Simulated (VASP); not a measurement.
The system is TaF3.

```
CELL_PARAMETERS angstrom
3.90120 0.00000 0.00000
0.00000 3.90120 0.00000
0.00000 0.00000 3.90120
ATOMIC_POSITIONS crystal
Ta 0.00000 0.00000 0.00000
F 0.00000 0.00000 0.50000
F 0.00000 0.50000 0.00000
F 0.50000 0.00000 0.00000
```

```yaml
Program: VASP 6.6.1
Task: relaxation of cell and atoms
Functional: revPBE
Potentials_or_basis: VASP PAW PBE potentials, release 64 (Ta_pv, F)
Cutoff: 600 eV
k_mesh: 5 × 5 × 5
Occupations: fermi-dirac, width 0.05 eV
Spin: no spin polarisation
```

At the start: pressure 28.6 GPa; volume 14.84 Å³/atom.

Question: Where does the relaxation end?

Answer: Over 4 steps the energy falls by 229.4 meV/atom and the volume is 17.90 Å³/atom (+20.6 %); space group Pm-3m (No. 221, to 0.05 Å).

The path:
| step | energy change (eV) | largest force (eV/Å) | pressure (GPa) | volume (Å³) |
| --- | --- | --- | --- | --- |
| 1 | 0.0000 | 0.0000 | 28.64 | 59.37 |
| 2 | -0.3213 | 0.0000 | -12.20 | 85.21 |
| 3 | -0.9174 | 0.0000 | -0.34 | 71.86 |
| 4 | -0.9177 | 0.0000 | 0.02 | 71.59 |

Final structure:
```yaml
crystal:
  lattice:
    - [4.15231, 0.00000, 0.00000]
    - [0.00000, 4.15231, 0.00000]
    - [0.00000, 0.00000, 4.15231]
  atoms:
    - { symbol: Ta, position: [0.00000, 0.00000, 0.00000] }
    - { symbol: F, position: [0.00000, 0.00000, 0.50000] }
    - { symbol: F, position: [0.00000, 0.50000, 0.00000] }
    - { symbol: F, position: [0.50000, 0.00000, 0.00000] }
```

Caveat: the volume moved by over 15 % at a fixed basis, so the end points are rough; the PAW data sets were made with another functional, which shifts forces and pressure a little.

The revPBE cell relaxation behind this (4 atoms in its input) took 24 s of wall time on one MPI rank of AMD EPYC 9R45 (Zen 5). Launch command: `mpirun -np 1 vasp_std > vasp.out`. The host was shared with other jobs, which can slow a run.
